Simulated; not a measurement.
## Electrons against holes in RbAu, calculated with an electronic-structure code

Space group Pm-3m (No. 221), 2 atoms in the cell of the first input below: a = 4.098 Å, b = 4.098 Å, c = 4.098 Å, α = 90.00°, β = 90.00°, γ = 90.00°.

The structure is a measured one, not always of the ambient phase, taken without relaxation (pressure 0.0 GPa with this functional, without spin–orbit coupling). Functional: r2SCAN.

Spin–orbit coupling is left out. Kohn–Sham gap between the band edges found on a fine mesh: 0.53 eV.

Levels at points 0.012 Å⁻¹ about the band edges give the masses:

```yaml
crystal:
  lattice:
    - [4.0980002145, 0.0, 0.0]
    - [0.0, 4.0980002145, 0.0]
    - [0.0, 0.0, 4.0980002145]
  atoms:
    - { symbol: Rb, position: [0.5, 0.5, 0.5] }
    - { symbol: Au, position: [0.0, 0.0, 0.0] }
basis:
  ecutwfc: 500
  ecutrho_ratio: 4
kpoints:
  mp_grid: { grid: [8, 8, 8] }
hamiltonian:
  xc: r2scan
scf:
  occupations: { method: gaussian, width: 0.05 }
output:
  forces: true
  stress: true
  eigenvalues: true
  eigenstates:
    kpoints:
      - [-0.5, -0.5, -0.5]
      - [-0.492173396, -0.5, -0.5]
      - [-0.507826604, -0.5, -0.5]
      - [-0.5, -0.492173396, -0.5]
      - [-0.5, -0.507826604, -0.5]
      - [-0.5, -0.5, -0.492173396]
      - [-0.5, -0.5, -0.507826604]
      - [-0.494465755, -0.494465755, -0.5]
      - [-0.505534245, -0.505534245, -0.5]
      - [-0.494465755, -0.5, -0.494465755]
      - [-0.505534245, -0.5, -0.505534245]
      - [-0.5, -0.494465755, -0.494465755]
      - [-0.5, -0.505534245, -0.505534245]
      - [-0.495481308, -0.495481308, -0.495481308]
      - [-0.504518692, -0.504518692, -0.504518692]
      - [0.0, 0.0, -0.5]
      - [0.007826604, 0.0, -0.5]
      - [-0.007826604, 0.0, -0.5]
      - [0.0, 0.007826604, -0.5]
      - [0.0, -0.007826604, -0.5]
      - [0.0, 0.0, -0.492173396]
      - [0.0, 0.0, -0.507826604]
      - [0.005534245, 0.005534245, -0.5]
      - [-0.005534245, -0.005534245, -0.5]
      - [0.005534245, 0.0, -0.494465755]
      - [-0.005534245, 0.0, -0.505534245]
      - [0.0, 0.005534245, -0.494465755]
      - [0.0, -0.005534245, -0.505534245]
      - [0.004518692, 0.004518692, -0.495481308]
      - [-0.004518692, -0.004518692, -0.504518692]
    de_dk: true
    e_range: [-0.8640410655039, 0.8691063925038]
```

```bash
dft run input.yaml --threads 4 --pin off --max-ram 9216MiB --backend cpu --events-out ev --progress --plain --runs-dir out
```

Time: 4.9 s on 4 threads of Arm Neoverse V1, with other jobs on the host, peak memory 0.48 GiB.

Edges at k = (-0.500, -0.500, -0.500) and (0.000, 0.000, -0.500); masses in electron masses along fixed Cartesian directions (which need not be the axes of a valley), negative for hole-like bands, for at most the three nearest levels of the same spin at these k-points, within 0.3 eV:

```json
{"edge": "valence", "band": "1", "from the edge (meV)": "0", "degeneracy": "1", "x": "-0.183", "y": "-0.183", "z": "-0.183", "111": "-0.183"}
{"edge": "conduction", "band": "1", "from the edge (meV)": "0", "degeneracy": "1", "x": "0.505", "y": "0.505", "z": "0.129", "111": "0.256"}
```

These curvatures agree with the slopes at the same points. They hold at the edge alone, and further out the bands need not be parabolic.

The states of the whole zone with their velocity products:

```yaml
crystal:
  lattice:
    - [4.0980002145, 0.0, 0.0]
    - [0.0, 4.0980002145, 0.0]
    - [0.0, 0.0, 4.0980002145]
  atoms:
    - { symbol: Rb, position: [0.5, 0.5, 0.5] }
    - { symbol: Au, position: [0.0, 0.0, 0.0] }
basis:
  ecutwfc: 500
  ecutrho_ratio: 4
kpoints:
  mp_grid: { grid: [8, 8, 8] }
hamiltonian:
  xc: r2scan
scf:
  occupations: { method: gaussian, width: 0.05 }
output:
  forces: true
  stress: true
  eigenvalues: true
  states_by_energy: { minimum_broadening: 0.025 }
```

```bash
dft run input.yaml --threads 4 --pin off --max-ram 9216MiB --backend cpu --events-out ev --progress --plain --runs-dir out
```

Time: 23 s on 4 threads of Arm Neoverse V1, on a shared host, peak memory 0.73 GiB.

From that table, at a constant relaxation time τ with Fermi–Dirac weights and rigid bands:

```csv
T (K),doping (cm⁻³),μ − E_F (eV),σ_xx/τ (10²⁰/Ω m s),S_xx (μV/K),Lorenz (10⁻⁸ V²/K²),"ħω_p,xx (eV)"
300,n 1e19,0.267,0.0105,-249,1.89,0.227
300,p 1e19,-0.341,0.0129,114,2.09,0.251
300,n 1e20,0.378,0.102,-89,2.18,0.706
300,p 1e20,-0.589,0.0921,32,2.39,0.671
300,n 1e21,0.753,0.848,-22,2.42,2.037
300,p 1e21,-1.176,0.383,11,2.44,1.369
600,n 1e19,0.201,0.0102,-336,1.86,0.223
600,p 1e19,-0.310,0.0119,189,1.93,0.241
600,n 1e20,0.357,0.0992,-154,1.99,0.697
600,p 1e20,-0.578,0.0893,63,2.26,0.661
600,n 1e21,0.748,0.842,-43,2.35,2.030
600,p 1e21,-1.166,0.378,22,2.43,1.361
```

A solid of this composition melts, sublimes or decomposes by about 770 K (handbook value), so the run's rows at 900 K, above that, are left out.

Task: Which of the dopings listed at 300 K has the largest power factor S²σ/τ along x?

Result: n 1e19: 0.65, p 1e19: 0.17, n 1e20: 0.81, p 1e20: 0.093, n 1e21: 0.4, p 1e21: 0.045 (10¹¹ W/m K² s), so n 1e20 cm⁻³, if τ is the same for all.

Caveats: changes of phase at these temperatures weren't checked; no scattering is computed, and the gap isn't corrected; no spin-orbit coupling, which matters for these elements.

Electron doping gives the larger power factor at every listed concentration, at both 300 and 600 K, and the band edges explain why. The conduction minimum lies at X, which cubic symmetry repeats as three equivalent valleys. Sharing the electrons among them keeps the Fermi level lower relative to the edge and the thermopower high, while the light mass of 0.129 along each valley's axis sustains conduction.

The valence maximum at R is a single isotropic band, probably derived from the filled 6s shell of the auride ion, with neighbouring orbitals in antiphase. Its small mass gives holes the higher σ/τ at 1e19, but this lead is gone by 1e20. This suggests that the band flattens away from its edge, so the edge mass is a poor guide to heavy p-doping.

The preference for n 1e20 reflects the usual compromise between falling thermopower and rising conductivity. With only three concentrations sampled, it brackets the optimum rather than locating it.
